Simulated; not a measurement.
NF3 on a (110) slab of GaAs (F-43m (No. 216)), 4 planes, outer planes GaAs (top) and GaAs (bottom), its top face bare, its bottom face closed with H, 1 a cell of 45.6 Å², relaxed and still whole (its atoms last):

```
CELL_PARAMETERS angstrom
8.02671 0.00000 0.00000
0.00000 5.67574 0.00000
0.00000 0.00000 27.43690
ATOMIC_POSITIONS crystal
Ga 0.25000 0.50000 0.33770
Ga 0.75000 0.50000 0.33770
As 0.50000 0.25000 0.33770
As 0.00000 0.25000 0.33770
Ga 0.50000 0.00000 0.41084
Ga 0.00000 0.00000 0.41084
As 0.75000 0.75000 0.41084
As 0.25000 0.75000 0.41084
Ga 0.74988 0.51173 0.48632
Ga 0.24999 0.51172 0.48628
As 0.99997 0.25805 0.48290
As 0.49985 0.25811 0.48291
Ga 0.00005 0.93104 0.54057
Ga 0.49968 0.93101 0.54053
As 0.24989 0.71919 0.56626
As 0.74956 0.71997 0.56620
H 0.25006 0.66259 0.29122
H 0.74992 0.66260 0.29122
H 0.49999 0.09202 0.29311
H 0.00002 0.09224 0.29307
F 0.00612 0.24887 0.63254
N 0.91581 0.13391 0.66994
F 0.97286 0.25217 0.71117
F 0.75721 0.22991 0.66398
```

The calculation used DFT PBE+D3(BJ), scalar-relativistic, plane waves, PAW. Cutoff 420 eV; k points 2×3×1 on the computed 24-atom cell (Γ-centred); Gaussian smearing, width 0.05 eV; no spin polarisation. A dipole correction removes the field between periodic images along c.

It binds with 0.14 eV a molecule against the clean slab and the free molecule (no zero-point or thermal terms); its shortest contact is F–Ga 3.10 Å. Take first-order desorption with no barrier to adsorption, no reaction on the face and an assumed prefactor of 10^13 s⁻¹.

Q: How long does a molecule stay at 573 K?

A: τ = ν⁻¹·exp(E/k_BT) with k_BT = 0.0494 eV: E/k_BT = 2.8, so τ ≈ 2×10^-12 s. At about one hit a site a second (10⁻⁶ mbar) the coverage is near τ × 1 s⁻¹, so a layer needs more than atmospheric pressure.

Q: Where does its peak lie in a desorption experiment heated at 5 K/s?

A: The peak obeys E/(k_B·T_p²) = (ν/β)·exp(−E/k_BT_p). Solving gives T_p ≈ 56 K (E/k_BT_p = 29.0). An error of 0.1 eV in E moves it by about 40 K, and larger molecules have larger prefactors, which lowers it.

Q: Is this physisorption or chemisorption?

A: The tightest contact, F–Ga 3.10 Å, is 1.73 times the sum of covalent radii, and deformation and lateral interaction add up to 0.00 eV; under 0.01 e cross the plane between them. This is physisorption.

Wall time of the runs, where recorded: PBE+D3(BJ) cell relaxation (2 atoms), 5.2 s on 4 threads; PBE+D3(BJ) single point (3 runs, 4 to 24 atoms), 3.5 to 37 s each on 4 threads; PBE+D3(BJ) relaxation (4 runs, 4 to 24 atoms), 12 s to 12 min each on 4 to 8 threads. They ran on various Arm Neoverse and Intel Xeon processors. Launch command of the longest: `dft run input.yaml --threads 4 --pin off --max-ram 10240MiB --backend cpu --events-out ev --progress --plain --runs-dir out`. Each time covers all that its run computed. The hosts were shared, and the program was a development build.
